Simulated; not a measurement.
Computed properties of AgI

```xyz
4
Lattice="4.5800 0.0000 0.0000 0.0000 4.5800 0.0000 0.0000 0.0000 6.0000" Properties=species:S:1:pos:R:3 pbc="T T T"
Ag    0.0000    0.0000    0.0000
Ag    2.2900    2.2900    0.0000
I     2.2900    0.0000    1.8000
I     0.0000    2.2900    4.2000
```

Atom numbers follow the list: Ag1, Ag2, I3, I4.

Conventional cell: a = 4.580 Å, b = 4.580 Å, c = 6.000 Å, α = 90.00°, β = 90.00°, γ = 90.00°. Around Ag (atom 1) lie 4 I at 2.91 Å and 4 Ag at 3.24 Å. I (atom 3) has 4 Ag at 2.91 Å as nearest neighbours.

The cell is COD entry 1509387, as deposited and not checked against the literature; nothing was relaxed.

No spin–orbit coupling, which matters for the heavy atoms here.

Methods: DFT, PBE, all-electron LAPW, scalar-relativistic; DFT, PBE, PAW with the program's default frozen-core files, scalar-relativistic.

For LAPW: a Γ-centred 5×5×4 k mesh, Fermi–Dirac smearing of 0.01 eV, basis error target 1 meV/atom, no spin polarisation. PAW takes a cutoff of 420 eV at this cell. The runs share mesh, smearing and spin set-up. Values come from LAPW unless marked.

- Pressure at this cell: 0.65 GPa
- Bader charges (from the PAW run): Ag1 +0.27, I3 -0.27 e
- Largest force: 0.175 eV/Å on I3
- Band gap: 1.31 eV, direct at Γ
- Volume per atom: 31.46 Å³

(1) Predict this quantity. Stress xx, yy, zz (compression positive).

(2) Give the computed value. Löwdin charges (with 0.26 e of the cell spilling out of the atomic basis, so their sizes and signs hang on that basis).

## Answers

(1) 0.51, 0.51, 0.94 GPa.

(2) Ag1 0.44, I3 -0.31 e.

Time and hardware: of two timed runs behind this (inputs of 4 atoms), the shorter needed 25 s of wall time and the longer 39 s, on one thread of Intel Xeon 6975P-C (Granite Rapids). Launch command: `dft run input.yaml --threads 1 --pin off --max-ram 4096MiB --backend cpu --events-out ev --progress --plain --runs-dir out`. The hosts were shared, so the times are rough. The program was a development build.
